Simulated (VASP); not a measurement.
**GeAs: equation of state with PBE**

GeAs:

```xyz
2
Lattice="-1.8666 1.8666 3.0290 1.8666 -1.8666 3.0290 1.8666 1.8666 -3.0290" Properties=species:S:1:pos:R:3 pbc="T T T"
As    0.0000    0.0000    2.5198
Ge    0.0000    0.0000    6.0463
```

Measurements of this composition are mostly on another form, of space group No. 12.

- Program: VASP 6.6.1
- Task: equation of state
- Functional: PBE
- Potentials or basis: VASP PAW PBE potentials, release 64 (As, Ge_d)
- Cutoff: 520 eV
- k mesh: 10 × 10 × 10
- Occupations: fermi-dirac, width 0.05 eV
- Spin: no spin polarisation

The equilibrium volume is 21.11 Å³/atom. The bulk modulus at fixed shape and positions is 69 GPa and the pressure derivative of the bulk modulus is 4.6.

Energy against volume, from the lowest point:
```
volume (Å³/atom)  energy (meV/atom)
          19.841              18.45
          20.263               7.91
          20.685               1.92
          21.107               0.00
          21.530               1.72
          21.952               6.70
          22.374              14.57
```

All runs of the series together: 9.9 min on 1 thread of Intel(R) Xeon(R) Platinum 8375C CPU @ 2.90GHz (Ice Lake), with other jobs on the host.

Caveat: the cell was scaled at fixed shape and fractional positions, which overstates the stiffness of a crystal with free parameters, most of all of layers and chains.
